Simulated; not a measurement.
# Ag2O

```
Ag O
1.0
     3.07200    0.00000    0.00000
    -1.53600    2.66043    0.00000
     0.00000    0.00000    4.94100
Ag O
2 1
Direct
  0.33333 0.66667 0.25000
  0.66667 0.33333 0.75000
  0.00000 0.00000 0.00000
```

Atoms are numbered in the order listed.

The geometry is COD entry 1509684, unchecked; take it as a test cell. Its inner coordinates are ideal values, not refined ones.

Methods: DFT, PBE, all-electron LAPW, scalar-relativistic; DFT, PBE, PAW with the program's default frozen-core files, scalar-relativistic.

For LAPW: a Γ-centred 10×10×6 k mesh, Fermi–Dirac smearing of 0.03 eV, basis error target 0.5 meV/atom, no spin polarisation. PAW takes a cutoff of 420 eV at this cell. The runs share mesh, smearing and spin set-up. Values come from LAPW unless marked.

```yaml
Pressure_at_this_cell: 24.5 GPa
Band_gap: none at this level of theory (metallic, semimetallic, or a small gap that the functional closes)
Stress_xx_yy_zz_compression_positive: 25.06, 25.06, 23.42 GPa
Largest_force: 0.1349 Ry/bohr on Ag1
Density_of_states_at_the_Fermi_level_0.2_eV_bin: 1.85 states/eV per cell
Löwdin_charges_with_0.24_e_of_the_cell_spilling_out_of_the_atomic_basis_so_their_sizes_and_signs_hang_on_that_basis: Ag1 0.62, O3 -0.99 e
Bader_charges_from_the_PAW_run: Ag1 +0.48, O3 -0.95 e
Volume_per_atom: 13.46 Å³
```

Of two timed runs behind this (inputs of 3 atoms), the shorter took 23 s of wall time and the longer 72 s, on one thread (processor not recorded). The program was a development build.
